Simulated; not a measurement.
What is wrong with this input? (Ta2Si)

Someone meant to compute Ta2Si with PBE, plane waves and PAW and wrote this input.

```yaml
crystal:
  lattice:
    - [-3.0877629443, 3.0877629443, 2.5236412193]
    - [3.0877629443, -3.0877629443, 2.5236412193]
    - [3.0877629443, 3.0877629443, -2.5236412193]
  atoms:
    - { symbol: Ta, position: [0.66359321, 0.83640679, 0.5] }
    - { symbol: Ta, position: [0.83640679, 0.33640679, 0.17281358] }
    - { symbol: Ta, position: [0.33640679, 0.16359321, 0.5] }
    - { symbol: Ta, position: [0.16359321, 0.66359321, 0.82718642] }
    - { symbol: Si, position: [0.25, 0.25, 0.0] }
    - { symbol: Si, position: [0.75, 0.75, 0.0] }
basis:
  ecutwfc: 420
kpoints:
  mp_grid: { grid: [10, 10, 10] }
hamiltonian:
  xc: pbe
scf:
  occupations: { method: gaussian, width: 0.1 }
  max_iter: 12
  convergence: { dr2_threshold: "1e-19 eV" }
output:
  forces: true
  stress: true
  eigenvalues: true
```

Command:

```bash
dft run input.yaml --threads 1 --pin off --max-ram 2560MiB --backend cpu --events-out ev --progress --plain --runs-dir out
```

From the log (HF is the Harris–Foulkes energy, dr2 the density residual in eV):

```text
Pseudopotential: Ta, paw, valence charge 13, recommended cutoff 420 eV (normal)
Pseudopotential: Si, paw, valence charge 4, recommended cutoff 420 eV (normal)
Crystal: 6 atoms, lattice volume = 96.244 Å³
Basis set: ecut = 420 eV, 1945 PW (Γ), exchange–correlation on 72×72×72 points (8 copies of the dense FFT grid, shifted against one another)
Bands: 36, of which v1, the nominal top of the filled ones, is band 30 counted from 1 (29 counted from 0)
Symmetry: 16 space group operations
Space group: I4/mcm (ITA 140), of the structure as read, at distance tolerance 4.6e-5 Å
k-points: 102 of 1000
Initial density: superposition of atomic densities, corrected by the library's trained network
SCF iter   1: HF=-41003.990617 eV  Δρ=3.12e-3  dr2=7.02e-3
SCF iter   2: HF=-41003.990105 eV  Δρ=1.95e-3  dr2=3.19e-3
SCF iter   3: HF=-41003.989845 eV  Δρ=2.95e-4  dr2=1.34e-4
SCF iter   4: HF=-41003.989825 eV  Δρ=1.28e-4  dr2=2.29e-5
   ...
SCF iter  10: HF=-41003.989818 eV  Δρ=1.28e-9  dr2=1.08e-15
SCF iter  11: HF=-41003.989818 eV  Δρ=2.09e-10  dr2=2.97e-17
SCF iter  12: HF=-41003.989818 eV  Δρ=2.84e-11  dr2=5.67e-19
Error: did not converge after 12 iterations: dr2 = 5.67e-19 (threshold 1.00e-19), under the density mixer `msr1`, which `scf.mixing.algorithm: auto` chose by the deck's other keys (type `scf.mixing.algorithm: msr1` to keep it); raise `scf.max_iter`, which need not help a stalled SCF …
```

Question: What is the cause?
A. An SCF threshold too tight for the iterations allowed
B. A smearing that washes the moments out
C. A smearing wider than the gap allows
D. No spin polarisation on a magnet
E. Cartesian positions typed as fractional ones

Answer: A. The residual can't fall so far within the iterations allowed. The cure is the default threshold.

The change to the input:

```diff
 scf:
-  max_iter: 12
-  convergence: { dr2_threshold: "1e-19 eV" }
```

The mended run converges, with a pressure of 2.79 GPa, a largest force of 0.073 eV/Å, no gap.

Time of the mended run: 19 s on 1 thread of Intel(R) Xeon(R) Processor @ 2.70GHz, on a shared host, peak memory 0.54 GiB.